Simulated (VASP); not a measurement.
**VASP 6.6.1, PBE single-point calculation, NaCuO2 (strained database structure)**

INCAR

```
SIGMA = 0.02
LREAL = .FALSE.
ISIF = 2
IBRION = -1
ISMEAR = -1
EDIFF = 1E-7
LWAVE = .FALSE.
NELM = 120
NSW = 0
LCHARG = .TRUE.
LASPH = .TRUE.
ENCUT = 520
NBANDS = 23
GGA = PE
LELF = .TRUE.
PREC = Accurate
```

KPOINTS

```
KPOINTS created by Atomic Simulation Environment
0
Gamma
10 10 6
0 0 0
```

KPOINTS_OPT

```
special points
11
Reciprocal
0.0000000000 0.0000000000 0.0000000000 1
-0.3117822098 0.3117822098 0.0000000000 1
-0.6882177902 -0.3117822098 0.0000000000 1
-0.5000000000 -0.5000000000 0.0000000000 1
-0.5000000000 -0.5000000000 0.5000000000 1
-0.7214587972 -0.2785412028 0.5000000000 1
-0.2785412028 0.2785412028 0.5000000000 1
0.0000000000 0.0000000000 0.5000000000 1
-0.5000000000 0.0000000000 0.5000000000 1
-0.1671247217 0.1671247217 0.5000000000 1
-0.1380210000 0.1354170000 -0.5000000000 1
```

POSCAR

```
Na Cu O
 1.0000000000000000
     3.1689910119000002   -1.3535470264000000   -0.0070533019000000
     3.1689910119000002    1.3535470264000000   -0.0070533019000000
    -3.0724929584999998    0.0000000000000000    5.2551248887000002
 Na  Cu  O
   1   1   2
Cartesian
 -1.5362464792499999  0.0000000000000000  2.6275624443500001
  0.0000000000000000  0.0000000000000000  0.0000000000000000
  2.9030252347744177 -0.0000000000000000  1.1852636245759260
  0.3624638305255817  0.0000000000000000  4.0557546603240748
```

VASP ran with the recommended PBE PAW datasets (30 valence electrons in the cell).

Command

```
mpirun -np 1 vasp_std
```

OSZICAR

```
N       E                     dE             d eps       ncg     rms          rms(c)
DAV:   1     0.292287583794E+03    0.29229E+03   -0.15199E+04  8249   0.184E+03
DAV:   2     0.476962229532E+01   -0.28752E+03   -0.26278E+03  8339   0.432E+02
DAV:   3    -0.265274817067E+02   -0.31297E+02   -0.30461E+02  9664   0.143E+02
DAV:   4    -0.274438430613E+02   -0.91636E+00   -0.91549E+00  8901   0.263E+01
DAV:   5    -0.274680224008E+02   -0.24179E-01   -0.24177E-01 10004   0.441E+00    0.215E+01
DAV:   6    -0.260537551220E+02    0.14143E+01   -0.16435E+02 11413   0.179E+02    0.173E+01
DAV:   7    -0.188075541595E+02    0.72462E+01   -0.19187E+01  9753   0.104E+02    0.295E+00
DAV:   8    -0.188544472038E+02   -0.46893E-01   -0.15417E+00 11503   0.122E+01    0.176E+00
DAV:   9    -0.188331766641E+02    0.21271E-01   -0.61222E-02 12414   0.659E+00    0.455E-01
DAV:  10    -0.188323190940E+02    0.85757E-03   -0.19405E-02 11986   0.423E+00    0.194E-01
DAV:  11    -0.188322558575E+02    0.63237E-04   -0.40340E-03 10948   0.195E+00    0.864E-02
DAV:  12    -0.188323053958E+02   -0.49538E-04   -0.83964E-04 11701   0.736E-01    0.249E-02
DAV:  13    -0.188323159617E+02   -0.10566E-04   -0.71570E-05 11975   0.147E-01    0.765E-03
DAV:  14    -0.188323197155E+02   -0.37537E-05   -0.82295E-06 10608   0.434E-02    0.175E-03
DAV:  15    -0.188323198553E+02   -0.13987E-06   -0.53769E-07 12322   0.771E-03    0.810E-04
DAV:  16    -0.188323198160E+02    0.39348E-07   -0.32768E-08  5860   0.337E-03
   1 F= -.18832320E+02 E0= -.18832320E+02  d E =-.112767E-07
       N       E                     dE             ncg
DAV:   1     0.863041327346E+04   -0.94930E+04      521
DAV:   2     0.556222898246E+04   -0.30682E+04      549
DAV:   3     0.523424980084E+04   -0.32798E+03      618
DAV:   4     0.522534681486E+04   -0.89030E+01      562
DAV:   5     0.522514793225E+04   -0.19888E+00      632
DAV:   6     0.522514077030E+04   -0.71619E-02      555
DAV:   7     0.522514043974E+04   -0.33056E-03      640
DAV:   8     0.522514042263E+04   -0.17109E-04      600
DAV:   9     0.522514042186E+04   -0.77055E-06      594
DAV:  10     0.522514042182E+04   -0.35231E-07      400
```

From OUTCAR

```
k-points           NKPTS =    172   k-points in BZ     NKDIM =    172   number of bands    NBANDS=     23

   NELECT =      30.0000    total number of electrons

   dimension x,y,z NGX =    28 NGY =   28 NGZ =   48
   dimension x,y,z NGXF=    56 NGYF=   56 NGZF=   96

  energy-cutoff  :      520.00
  volume of cell :       45.02
      direct lattice vectors                 reciprocal lattice vectors
     3.168991012 -1.353547026 -0.007053302     0.157984513 -0.369399799  0.092368176
     3.168991012  1.353547026 -0.007053302     0.157984513  0.369399799  0.092368176
    -3.072492958  0.000000000  5.255124889     0.000424086  0.000000000  0.190538383

 k-points in reciprocal lattice and weights: KPOINTS created by Atomic Simulation Env
   0.00000000  0.00000000  0.00000000       0.002
   0.10000000  0.00000000  0.00000000       0.007
   0.20000000  0.00000000  0.00000000       0.007
   0.30000000  0.00000000  0.00000000       0.007
   0.40000000  0.00000000  0.00000000       0.007
   0.50000000 -0.00000000  0.00000000       0.003
   0.10000000  0.10000000  0.00000000       0.003
   0.20000000  0.10000000  0.00000000       0.007
   ...

 E-fermi :   2.7587

 k-point     1 :       0.0000    0.0000    0.0000
  band No.  band energies     occupation
      1     -19.1832      2.00000
      2     -19.0671      2.00000
      3     -19.0261      2.00000
      4     -15.8701      2.00000
      5     -14.4107      2.00000
      6      -3.7304      2.00000
      7      -2.9425      2.00000
      8      -1.1318      2.00000
      9      -0.2962      2.00000
     10       0.0846      2.00000
     11       0.4936      2.00000
     12       0.7044      2.00000
     13       1.0954      2.00000
     14       1.3480      2.00000
     15       2.4136      2.00000
     16       4.3796      0.00000
     17       6.6667      0.00000
     18      10.7873      0.00000
     19      12.4914      0.00000
     20      16.8738      0.00000
     21      17.0662      0.00000
     22      19.6474      0.00000
     23      20.6742      0.00000

 k-point     2 :       0.1000    0.0000    0.0000
  band No.  band energies     occupation
      1     -19.1722      2.00000
      2     -19.0711      2.00000
      3     -19.0613      2.00000
      4     -15.7632      2.00000
      5     -14.4095      2.00000
      6      -3.5648      2.00000
      7      -2.9384      2.00000
      8      -1.0674      2.00000
      9      -0.4683      2.00000
     10      -0.2860      2.00000
     11       0.3120      2.00000
     12       0.9806      2.00000
     13       1.0811      2.00000
     14       1.3405      2.00000
     15       2.3311      2.00000
     16       4.1035      0.00000
     17       7.1413      0.00000
     18      11.0976      0.00000
     19      12.4339      0.00000
     20      16.5335      0.00000
     21      17.5057      0.00000
     22      19.6494      0.00000
     23      19.9568      0.00000

 k-point     3 :       0.2000    0.0000    0.0000
  band No.  band energies     occupation
      1     -19.1638      2.00000
      2     -19.1433      2.00000
      3     -19.0679      2.00000
      4     -15.4743      2.00000
      5     -14.4060      2.00000
      6      -3.1268      2.00000
      7      -2.8572      2.00000
      8      -1.2261      2.00000
      9      -0.9787      2.00000
     10      -0.7815      2.00000
     11       0.2759      2.00000
     12       0.8554      2.00000
     13       1.0598      2.00000
     14       1.6072      2.00000
     15       2.1042      2.00000
     16       3.6832      0.00000
     17       8.1790      0.00000
     18      11.7280      0.00000
     19      12.4172      0.00000
     20      15.5849      0.00000
     21      18.0375      0.00000
     22      18.3943      0.00000
     23      19.5252      0.00000

 k-point     4 :       0.3000    0.0000    0.0000
  band No.  band energies     occupation
      1     -19.2800      2.00000
      2     -19.1077      2.00000
      3     -19.0683      2.00000
      4     -15.0938      2.00000
      5     -14.4012      2.00000
      6      -2.7830      2.00000
      7      -2.5480      2.00000
      8      -2.0527      2.00000
      9      -1.3633      2.00000
     10      -0.5579      2.00000
     11       0.2372      2.00000
     12       0.4193      2.00000
     13       0.7733      2.00000
     14       1.7773      2.00000
     15       2.0234      2.00000
     16       3.6151      0.00000
     17       9.1336      0.00000
     18      12.0704      0.00000
     19      12.8087      0.00000
     20      14.4835      0.00000
     21      16.7190      0.00000
     22      18.4350      0.00000
     23      18.8889      0.00000

 k-point     5 :       0.4000    0.0000    0.0000
  band No.  band energies     occupation
      1     -19.3709      2.00000
      2     -19.0792      2.00000
      3     -19.0677      2.00000
      4     -14.7602      2.00000
      5     -14.3975      2.00000
      6      -3.2375      2.00000
      7      -2.3244      2.00000
      8      -1.6503      2.00000
      9      -1.4609      2.00000
     10      -0.6985      2.00000
     11      -0.2431      2.00000
     12       0.2616      2.00000
     13       0.7554      2.00000
     14       1.4359      2.00000
     15       2.3106      2.00000
     16       3.7375      0.00000
     17       9.5235      0.00000
     18      12.1251      0.00000
     19      13.4062      0.00000
     20      14.1669      0.00000
     21      15.3729      0.00000
     22      17.8053      0.00000
     23      19.0934      0.00000

 k-point     6 :       0.5000   -0.0000    0.0000
  band No.  band energies     occupation
      1     -19.4050      2.00000
      2     -19.0699      2.00000
      3     -19.0656      2.00000
      4     -14.6246      2.00000
      5     -14.3967      2.00000
      6      -3.5362      2.00000
      7      -1.7550      2.00000
      8      -1.7321      2.00000
      9      -1.6148      2.00000
     10      -0.8410      2.00000
     11      -0.0894      2.00000
     12      -0.0551      2.00000
     13       0.8191      2.00000
     14       1.2591      2.00000
     15       2.4170      2.00000
     16       3.8036      0.00000
     17       9.5505      0.00000
     18      12.0610      0.00000
     19      14.0158      0.00000
     20      14.1968      0.00000
     21      14.6204      0.00000
     22      17.4338      0.00000
     23      19.2953      0.00000

 k-point     7 :       0.1000    0.1000    0.0000
  band No.  band energies     occupation
      1     -19.1793      2.00000
      2     -19.0816      2.00000
      3     -19.0268      2.00000
      4     -15.8271      2.00000
      5     -14.4204      2.00000
      6      -3.6753      2.00000
      7      -2.9435      2.00000
      8      -1.1761      2.00000
      9      -0.3945      2.00000
     10       0.0933      2.00000
     11       0.3510      2.00000
     12       0.7638      2.00000
     13       1.0781      2.00000
     14       1.2812      2.00000
     15       2.3541      2.00000
     16       4.3834      0.00000
     17       7.0280      0.00000
     18      10.9157      0.00000
     19      12.3052      0.00000
     20      16.1914      0.00000
     21      17.6199      0.00000
     22      19.0447      0.00000
     23      19.9241      0.00000

 k-point     8 :       0.2000    0.1000    0.0000
  band No.  band energies     occupation
      1     -19.1655      2.00000
      2     -19.0972      2.00000
      3     -19.0610      2.00000
      4     -15.6874      2.00000
      5     -14.4248      2.00000
      6      -3.4726      2.00000
      7      -2.9384      2.00000
      8      -1.1630      2.00000
      9      -0.6639      2.00000
     10      -0.3317      2.00000
     11       0.3297      2.00000
     12       0.8798      2.00000
     13       1.0674      2.00000
     14       1.2963      2.00000
     15       2.2366      2.00000
     16       4.0965      0.00000
     17       7.7340      0.00000
     18      11.2017      0.00000
     19      12.2653      0.00000
     20      15.9129      0.00000
     21      17.5129      0.00000
     22      18.9605      0.00000
     23      19.2830      0.00000

 ...

  Total        1.1993131      3.3452831      1.9542394      0.0000000      0.0000000     -0.3182797
  in kB       42.6777271    119.0423748     69.5418882      0.0000000      0.0000000    -11.3260277
  external PRESSURE =      77.0873301 kB  Pullay stress =       0.0000000 kB

 POSITION                                       TOTAL-FORCE (eV/Angst)
 -----------------------------------------------------------------------------------
     -1.53625      0.00000      2.62756         0.000000      0.000000      0.000000
      0.00000      0.00000      0.00000        -0.000000      0.000000      0.000000
      2.90303      0.00000      1.18526        -0.073649      0.000000      0.465971
      0.36246      0.00000      4.05575         0.073649      0.000000     -0.465971
 -----------------------------------------------------------------------------------
    total drift:                               -0.000000      0.000000      0.000000

  FREE ENERGIE OF THE ION-ELECTRON SYSTEM (eV)
  ---------------------------------------------------
  free  energy   TOTEN  =       -18.8323198160 eV

  energy  without entropy=      -18.8323198047  energy(sigma->0) =      -18.83231981
```

```json
{
  "gap between bands v and c": "0.48 eV",
  "least direct gap": "0.94 eV",
  "pressure": "7.7 GPa",
  "largest force": "0.47 eV/Å"
}
```

Band v is the last that the valence electrons fill when counted band by band, and c is the next.

The run took about 4.6 min on one core of a shared host (Intel Xeon Platinum 8488C) and held 0.37 GiB at most.
